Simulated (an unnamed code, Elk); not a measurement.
**Field gradients against strain in CuCl**

```
CELL_PARAMETERS angstrom
3.91000 0.00000 0.00000
-1.95500 3.38616 0.00000
0.00000 0.00000 6.42000
ATOMIC_POSITIONS crystal
Cu 0.33333 0.66667 0.00000
Cu 0.66667 0.33333 0.50000
Cl 0.33333 0.66667 0.38500
Cl 0.66667 0.33333 0.88500
```

Atom numbers follow the list: Cu1, Cu2, Cl3, Cl4.

The cell is COD entry 9008865, as deposited and not checked against the literature; nothing was relaxed.

Level of theory: Elk 11.2.3 with local patches, DFT, PBE, all-electron APW+lo, Dirac cores, scalar-relativistic bands.

The runs use a Γ-centred 9×9×5 k mesh, Fermi–Dirac smearing of 0.0816 eV, R·Kmax = 8 on the mean sphere radius, lmax = 10, no spin polarisation; local orbitals for empty d or f shells were added to the species files; the unnamed code's LAPW agrees with Elk's plain run of this crystal within 0.15 eV in the gap (where the two part, Elk's levels and gaps are left out).

The strain is applied along the Cartesian axes of the cell as listed (the other components stay zero). Fractional coordinates are held (clamped ions).

The columns are Cartesian components of the electric field gradient at the nuclei, in 10²¹ V/m².

Only quantities that a quadratic follows smoothly over the whole series are listed; rougher ones are left out.

```tsv
εzz	Vzz at Cu1
-0.0300	0.32
-0.0200	0.54
-0.0100	0.76
0.0000	0.96
0.0300	1.52
```

Fit the series and give the gradient–strain slopes.

Least-squares fits y = p0 + p1 x + p2 x² to the rows give Vzz at Cu1: p1 = 20, p2 = -47. The slopes p1 are in 10²¹ V/m² per unit strain, for clamped ions.

One run, at εzz = 0.0200, is withheld. Predict its row.

The fits give 1.34; the run gave 1.34.

Wall time of the runs with 4 atoms in the input: unnamed code, 80 s on one thread (processor not recorded). Some hosts were shared with other jobs. The unnamed code was a development build.
